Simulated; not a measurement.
The system is Nb3B4.

```
Nb B
1.0
    -1.56850    1.65250    7.41000
     1.56850   -1.65250    7.41000
     1.56850    1.65250   -7.41000
Nb B
3 4
Direct
  0.00000 0.50000 0.50000
  0.82000 0.82000 0.00000
  0.18000 0.18000 0.00000
  0.62400 0.62400 0.00000
  0.37600 0.37600 0.00000
  0.55600 0.05600 0.50000
  0.44400 0.94400 0.50000
```

| Item | Value |
| --- | --- |
| Program | unnamed code |
| Task | single point |
| Functional | PBEsol |
| Potentials or basis | built-in PAW |
| Cutoff | 420 eV (not typed: the program's choice for these potentials) |
| k mesh | 12 × 12 × 12 |
| Occupations | fermi-dirac, width 0.05 eV |
| Spin | no spin polarisation |

On this cell: pressure -12.6 GPa; largest force 2.690 eV/Å; band gap on the k mesh none (metal or under the smearing width).

The same run follows on a disturbed copy (atoms moved at random, drawn with an rms of 0.05 Å):

```
CELL_PARAMETERS angstrom
-1.56850 1.65250 7.41000
1.56850 -1.65250 7.41000
1.56850 1.65250 -7.41000
ATOMIC_POSITIONS crystal
Nb 0.98376 0.48742 0.47243
Nb 0.81521 0.81253 0.99544
Nb 0.17951 0.19009 0.01096
B 0.61995 0.62649 0.99248
B 0.37835 0.37787 0.00538
B 0.56401 0.07328 0.52631
B 0.44359 0.95502 0.51007
```

What changes?

The energy (extrapolated to zero smearing) moves by +15.8 meV/atom; pressure -12.5 GPa; largest force 3.098 eV/Å; band gap on the k mesh none (metal or under the smearing width).

Forces in eV/Å, atoms in the order of the input:
```
Nb   1.098  1.004 -0.039
Nb   0.246  0.062  0.137
Nb  -0.448 -0.147  0.419
B    0.396  0.155  0.059
B   -0.021 -0.235 -0.484
B   -0.763 -0.570  2.948
B   -0.508 -0.270 -3.041
```

Stress tensor (GPa, compression positive):
```
 -7.96   0.62  -0.68
  0.62 -10.49   0.05
 -0.68   0.05 -19.07
```

Caveats: the PAW data sets come from PBE, with cores solved anew for the run's functional, which leaves a small shift of forces and pressure; forces of over 1 eV/Å show positions far from the minimum, so gaps and moduli don't describe the material at rest (some runs).

Timing: of two timed runs behind this (PBEsol single point; inputs of 7 atoms), the shorter took 4 s of wall time and the longer 18 s, on 4 threads of Intel Xeon 6975P-C (Granite Rapids). Launch command: `dft run input.yaml --threads 4 --pin off --max-ram 11264MiB --backend cpu --events-out ev --progress --plain --runs-dir out`. The hosts were shared, so the times are rough. The program was a development build.
